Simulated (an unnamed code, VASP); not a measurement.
**CsH in VASP and in the unnamed code**

The input INCAR:

```
SYSTEM = CsH
PREC = Accurate
ENCUT = 520
EDIFF = 1E-7
ISMEAR = -1
SIGMA = 0.05
LREAL = .FALSE.
LASPH = .TRUE.
NELM = 100
ALGO = Normal
ISIF = 2
LWAVE = .FALSE.
LCHARG = .FALSE.
GGA = PS
NBANDS = 12
```

Contents of KPOINTS:

```
Automatic mesh
0
G
  7 7 7
  0 0 0
```

The input POSCAR:

```
CsH
1.0
    0.0000000000      3.1666033822      3.1666033822
    3.1666033822      0.0000000000      3.1666033822
    3.1666033822      3.1666033822      0.0000000000
Cs H
1 1
Direct
    0.0000000000      0.0000000000      0.0000000000
    0.5000000000      0.5000000000      0.5000000000
```

File input.yaml:

```yaml
crystal:
  lattice:
    - [0.0, 3.1666033822, 3.1666033822]
    - [3.1666033822, 0.0, 3.1666033822]
    - [3.1666033822, 3.1666033822, 0.0]
  atoms:
    - { symbol: Cs, position: [0.0, 0.0, 0.0] }
    - { symbol: H, position: [0.5, 0.5, 0.5] }
hamiltonian:
  xc: pbesol
  pseudopotentials: { kind: paw }
kpoints:
  mp_grid: { grid: [7, 7, 7] }
scf:
  occupations: { method: fermi_dirac, width: 0.05 }
output:
  forces: true
  stress: true
  eigenvalues: true
```

Change from the starting cell: volume scaled by 0.98.

Alike in both runs: task single point; functional PBEsol; k mesh 7 × 7 × 7; occupations fermi-dirac, width 0.05 eV; no spin polarisation.

|  | VASP | unnamed code |
| --- | --- | --- |
| version | VASP 6.6.1 | unnamed code |
| potentials or method | VASP PAW PBE potentials, release 64 (Cs_sv, H) | unnamed-code PAW |
| plane-wave cutoff (eV) | 520 | 420 |
| valence electrons in the cell | 10 | 10 |

```tsv
	VASP	unnamed code	unnamed code less VASP
gap on the k mesh at the Fermi level (eV)	2.37	2.39	+0.014
least direct gap on the mesh (eV)	2.37	2.39	+0.014
pressure (GPa)	-0.3	-0.4	-0.02
```

Caveats: spin-orbit coupling is left out, which moves the levels of the heavy elements; the PAW data sets were made with another functional, which shifts forces and pressure a little (VASP); an odd mesh through Γ misses points on the zone boundary, where band edges often lie (VASP); odd divisions of the mesh miss points on the zone boundary, where band edges often lie, so the gap on the mesh can be too wide (unnamed code); the PAW data sets come from PBE, with cores solved anew for the run's functional, which leaves a small shift of forces and pressure (unnamed code).

How long it took:

- unnamed code: 0.62 s of wall time on 2 threads of an Arm Neoverse V2, started by `dft run input.yaml --threads 2 --pin off --max-ram 5632MiB --backend cpu --events-out ev --progress --plain --runs-dir out`.

Each time is that of a single run on a shared host, so it is rough. A time includes anything else that the run computed. The unnamed code was a development build. These times show the scale of the cost.
